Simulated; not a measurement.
**AlGaAs2 (Pmma)**

All numbers below come from DFT PBE, scalar-relativistic, plane waves, PAW.

Plane waves to 420 eV, a k mesh through Γ of 8×4×14 on the computed 8-atom cell and Gaussian smearing (0.10 eV); no spin polarisation.

The structure is relaxed at this level of theory with its symmetry kept, and needn't be the ground state of this composition.

Space group Pmma (No. 51), orthorhombic, a = 5.205 Å, b = 10.668 Å, c = 2.773 Å. Al has 2 As at 2.66 Å, 2 Al at 2.77 Å and 4 Al at 2.94–2.95 Å; Ga is surrounded by 2 As at 2.74 Å, 2 Ga at 2.77 Å and 4 Ga at 2.94–2.96 Å; As is surrounded by 4 As at 2.65–2.77 Å, 1 Al at 2.66 Å and 1 Ga at 2.74 Å.

| Quantity | Value |
| --- | --- |
| Volume per atom | 129.9 bohr³ |
| Formation energy from the elements' standard states (uncorrected) | +0.051 eV/atom |
| Kohn–Sham band gap | none (metal) |
| Density of states at the Fermi level | 3.1 states/eV per cell |
| Orbital (Löwdin) character within 0.5 eV of the Fermi level | As 4p 50 %, Al 3p 17 %, Ga 4p 15 % |
| Bader charge by site (e) | Al (2 in the cell) 0.56, Ga (2 in the cell) 0.20, As (4 in the cell) -0.38 |

Another cell of AlGaAs2 relaxed alike, in R3m, lies 0.47 eV/atom lower, so this cell isn't the stable form at this level.

The cell was found from a structure generator's guess, not taken from experiment. Löwdin shares on free-atom orbitals overweight diffuse shells.

Wall-clock times, where recorded: PBE cell relaxation (2 runs, 4 to 8 atoms), 88 s to 2.3 min each; PBE single point (8 atoms), 2.3 min. They ran on one thread of Intel Xeon Platinum 8559C (Emerald Rapids). This isn't a like-for-like benchmark. The hosts were shared, so the times are rough. The program was a development build.
